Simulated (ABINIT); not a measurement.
# Ge (I4_1/amd) in ABINIT: notebook, part 2 of 2

ABINIT 10.8.3 (patched build).

## (3) Positron lifetime, LDA

Contents of run.abi:

```
# Datasets
ndtset 2

# Pseudopotentials
pp_dirpath "./"
pseudos "Ge.LDA_PW-JTH.xml"

# Structure
acell 3.8998406021 3.8998406021 3.8998406021 Angstrom
rprim
    -0.6601525502     0.6601525502     0.3583255794
     0.6601525502    -0.6601525502     0.3583255794
     0.6601525502     0.6601525502    -0.3583255794
ntypat 1
znucl 32
natom 2
typat 1 1
xred
            1/2            1/2            0.0
            1/4            3/4            1/2

# Plane-wave basis
ecut 16.0
pawecutdg 32.0

# Exchange and correlation
ixc 7

# SCF cycle
nstep 80

# Output
iomode 3
prteig 0
prtebands 0
prtwf 0

# Dataset 1: electrons
kptopt1 1
ngkpt1 8 8 8
nshiftk1 1
shiftk1 0.0 0.0 0.0
nband1 18
occopt1 3
tsmear1 0.05 eV
tolvrs1 1.0e-10
prtden1 1

# Dataset 2: positron in the electrons' density
positron2 1
ixcpositron2 31
getden2 1
kptopt2 0
nkpt2 1
kpt2 0.0 0.0 0.0
nband2 1
occopt2 2
occ2 1.0
posocc2 1.0
toldfe2 1.0e-7
nline2 10
nnsclo2 2
optforces2 0
optstress2 0
prtden2 0
```

Potentials or basis: JTH PAW LDA v2.0.

On the command line:

```
$ abinit run.abi > log 2>&1
```

run.abo:

```text
.Version 10.8.3 of ABINIT
 DATASET    1 : space group I4_1/a m d (#141); Bravais tI (body-center tetrag.)
================================================================================
 Values of the parameters that define the memory need for DATASET  1.
     intxc =       0    ionmov =       0      iscf =      17    lmnmax =      18
     lnmax =       6     mgfft =      30  mpssoang =       3    mqgrid =    3001
     natom =       2  nloc_mem =       2    nspden =       1   nspinor =       1
    nsppol =       1      nsym =      16    n1xccc =       1    ntypat =       1
    occopt =       3   xclevel =       1
       mpw =         777          nfft =       27000          nkpt =          59
 PAW method is used; the additional fine FFT grid is defined by:
   mgfftf=        40    nfftf =     64000
================================================================================
================================================================================

 DATASET    2 : space group I4_1/a m d (#141); Bravais tI (body-center tetrag.)
================================================================================
 Values of the parameters that define the memory need for DATASET  2.
     intxc =       0    ionmov =       0      iscf =      17    lmnmax =      18
     lnmax =       6     mgfft =      30  mpssoang =       3    mqgrid =    3001
     natom =       2  nloc_mem =       2    nspden =       1   nspinor =       1
    nsppol =       1      nsym =      16    n1xccc =       1    ntypat =       1
    occopt =       2   xclevel =       1
       mpw =         391          nfft =       27000          nkpt =           1
 PAW method is used; the additional fine FFT grid is defined by:
   mgfftf=        40    nfftf =     64000
================================================================================
================================================================================

--------------------------------------------------------------------------------
------------- Echo of variables that govern the present computation ------------
--------------------------------------------------------------------------------
 -outvars: echo values of preprocessed input variables --------
            acell      7.3696306727E+00  7.3696306727E+00  7.3696306727E+00 Bohr
              amu      7.26100000E+01
             ecut      1.60000000E+01 Hartree
           getden1          0
           getden2          1
                       outvar_i_n : Printing only first  50 k-points.
              ixc           7
      ixcpositron1          1
      ixcpositron2         31
           jdtset        1    2
                       outvar_i_n : Printing only first  50 k-points.
[... 405 lines left out ...]
 rms dE/dt=  0.0000E+00; max dE/dt=  0.0000E+00; dE/dt below (all hartree)
    1       0.000000000000      0.000000000000      0.000000000000
    2       0.000000000000      0.000000000000      0.000000000000

 cartesian coordinates (angstrom) at end:
    1     -0.00000000000000     0.00000000000000     1.39741264331513
    2      2.57448971884982     0.00000000000000     0.69870632165756
 length scales=  7.369630672664  7.369630672664  7.369630672664 bohr
              =  3.899840602100  3.899840602100  3.899840602100 angstroms
 Fermi (or HOMO) energy (hartree) =  -0.48384   Average Vxc (hartree)=  -0.31723
 Eigenvalues (hartree) for nkpt=   1  k points:
 kpt#   1, nband=  1, wtk=  1.00000, kpt=  0.0000  0.0000  0.0000 (reduced coord)
  -0.48384

--- !EnergyTerms
iteration_state     : {dtset: 2, }
comment             : Components of total free energy in Hartree
kinetic             :  1.01469376989755E-01
local_psp           : -1.00481491555634E+00
PAW spherical_terms :  6.78605831501278E-02
positronic          : -8.35484955416461E-01
electronic          : -1.91626978707451E+02
electron_positron_interaction:  3.51642729968687E-01
total_energy        : -1.92110820932898E+02
total_energy_eV     : -5.22760175043759E+03
...

--- !EnergyTermsDC
iteration_state     : {dtset: 2, }
comment             : '"Double-counting" decomposition of free energy'
band_energy         : -4.83843450030177E-01
PAW spherical_terms :  0.00000000000000E+00
electron_positron_dc: -3.51637306929156E-01
positronic          : -8.35480756959327E-01
electronic          : -1.91626978707451E+02
electron_positron_interaction:  3.51642729968687E-01
total_energy_dc     : -1.92110816734441E+02
total_energy_dc_eV  : -5.22760163619175E+03
...

== END DATASET(S) ==============================================================
================================================================================

 -outvars: echo values of variables after computation  --------
            acell      7.3696306727E+00  7.3696306727E+00  7.3696306727E+00 Bohr
           etotal1    -1.9162697871E+02
           etotal2    -1.9211081673E+02
            fcart1    -1.5809386614E-30  6.4859022007E-31 -4.1075191432E-30
                       1.5809386614E-30 -6.4859022007E-31  4.1075191432E-30
            fcart2     9.9999999999E+99  9.9999999999E+99  9.9999999999E+99
                       9.9999999999E+99  9.9999999999E+99  9.9999999999E+99
            rprim     -6.6015255020E-01  6.6015255020E-01  3.5832557940E-01
                       6.6015255020E-01 -6.6015255020E-01  3.5832557940E-01
                       6.6015255020E-01  6.6015255020E-01 -3.5832557940E-01
           strten1     1.3561728160E-04  1.3561728160E-04 -1.9713065817E-05
                       0.0000000000E+00  0.0000000000E+00  0.0000000000E+00
           strten2     9.9999999999E+99  9.9999999999E+99  9.9999999999E+99
                       9.9999999999E+99  9.9999999999E+99  9.9999999999E+99
           xangst     -8.5082413722E-17  9.9095588627E-17  1.3974126433E+00
                       2.5744897188E+00  9.2089001175E-17  6.9870632166E-01
             xred      5.0000000000E-01  5.0000000000E-01  2.7215441573E-18
                       2.5000000000E-01  7.5000000000E-01  5.0000000000E-01
 Calculation completed.
```

Results:

* Free energy: -5214.4357 eV
* Band gap on the k mesh: none (metal or under the smearing width)
* Positron lifetime, core in the independent-particle model: 175 ps
* Positron lifetime: 174 ps

Caveat: the PAW basis is incomplete for the positron.

## (4) Positron lifetime, PBEsol

Changes to run.abi since step 3:

```diff
@@ -5,10 +5,10 @@
 pp_dirpath "./"
-pseudos "Ge.LDA_PW-JTH.xml"
+pseudos "Ge.GGA_PBE-JTH.xml"
 
 # Structure
-acell 3.8998406021 3.8998406021 3.8998406021 Angstrom
+acell 3*1.0 Angstrom
 rprim
-    -0.6601525502     0.6601525502     0.3583255794
-     0.6601525502    -0.6601525502     0.3583255794
-     0.6601525502     0.6601525502    -0.3583255794
+    -2.5744897190     2.5744897190     1.3974126432
+     2.5744897190    -2.5744897190     1.3974126432
+     2.5744897190     2.5744897190    -1.3974126432
 ntypat 1
@@ -26,3 +26,3 @@
 # Exchange and correlation
-ixc 7
+ixc -116133
 
@@ -44,3 +44,3 @@
 occopt1 3
-tsmear1 0.05 eV
+tsmear1 0.00183747
 tolvrs1 1.0e-10
@@ -50,3 +50,3 @@
 positron2 1
-ixcpositron2 31
+ixcpositron2 3
 getden2 1
```

Potentials or basis: JTH PAW PBE v2.0.

On the command line:

```
$ abinit run.abi > log 2>&1
```

run.abo:

```text
.Version 10.8.3 of ABINIT
 DATASET    1 : space group I4_1/a m d (#141); Bravais tI (body-center tetrag.)
================================================================================
 Values of the parameters that define the memory need for DATASET  1.
     intxc =       0    ionmov =       0      iscf =      17    lmnmax =      18
     lnmax =       6     mgfft =      30  mpssoang =       3    mqgrid =    3001
     natom =       2  nloc_mem =       2    nspden =       1   nspinor =       1
    nsppol =       1      nsym =      16    n1xccc =       1    ntypat =       1
    occopt =       3   xclevel =       2
       mpw =         777          nfft =       27000          nkpt =          59
 PAW method is used; the additional fine FFT grid is defined by:
   mgfftf=        40    nfftf =     64000
================================================================================
================================================================================

 DATASET    2 : space group I4_1/a m d (#141); Bravais tI (body-center tetrag.)
================================================================================
 Values of the parameters that define the memory need for DATASET  2.
     intxc =       0    ionmov =       0      iscf =      17    lmnmax =      18
     lnmax =       6     mgfft =      30  mpssoang =       3    mqgrid =    3001
     natom =       2  nloc_mem =       2    nspden =       1   nspinor =       1
    nsppol =       1      nsym =      16    n1xccc =       1    ntypat =       1
    occopt =       2   xclevel =       2
       mpw =         391          nfft =       27000          nkpt =           1
 PAW method is used; the additional fine FFT grid is defined by:
   mgfftf=        40    nfftf =     64000
[... 470 lines left out ...]
total_energy        : -1.91579999059309E+02
total_energy_eV     : -5.21315735140754E+03
...

--- !EnergyTermsDC
iteration_state     : {dtset: 2, }
comment             : '"Double-counting" decomposition of free energy'
band_energy         : -4.80634139220276E-01
[... 1 set-up line as earlier in the session ...]
electron_positron_dc: -3.48753154620544E-01
positronic          : -8.29387293840838E-01
electronic          : -1.91099364953133E+02
electron_positron_interaction:  3.48758576103406E-01
total_energy_dc     : -1.91579993670870E+02
total_energy_dc_eV  : -5.21315720478065E+03
...

== END DATASET(S) ==============================================================
================================================================================

 -outvars: echo values of variables after computation  --------
            acell      1.8897261259E+00  1.8897261259E+00  1.8897261259E+00 Bohr
           etotal1    -1.9109936495E+02
           etotal2    -1.9157999367E+02
            fcart1    -1.4593279951E-30 -8.9181155255E-31 -2.5391936523E-30
                       1.4593279951E-30  8.9181155255E-31  2.5391936523E-30
            fcart2     9.9999999999E+99  9.9999999999E+99  9.9999999999E+99
                       9.9999999999E+99  9.9999999999E+99  9.9999999999E+99
            rprim     -2.5744897190E+00  2.5744897190E+00  1.3974126432E+00
                       2.5744897190E+00 -2.5744897190E+00  1.3974126432E+00
                       2.5744897190E+00  2.5744897190E+00 -1.3974126432E+00
           strten1     7.3809399924E-05  7.3809399924E-05 -8.2311332417E-05
                       0.0000000000E+00  0.0000000000E+00  0.0000000000E+00
           strten2     9.9999999999E+99  9.9999999999E+99  9.9999999999E+99
                       9.9999999999E+99  9.9999999999E+99  9.9999999999E+99
           xangst     -4.4950674966E-18 -4.4950674966E-18  1.3974126432E+00
                       2.5744897190E+00  9.2089001166E-17  6.9870632160E-01
             xred      5.0000000000E-01  5.0000000000E-01 -1.7460032811E-18
                       2.5000000000E-01  7.5000000000E-01  5.0000000000E-01
 Calculation completed.
```

What came out:

```yaml
Free_energy: -5200.0786 eV
Band_gap_on_the_k_mesh: none (metal or under the smearing width)
Positron_lifetime_one_positron_a_cell: 190 ps
Positron_lifetime_core_in_the_independent-particle_model: 174 ps
Positron_lifetime: 173 ps
```

Caveat: the PAW basis is incomplete for the positron.
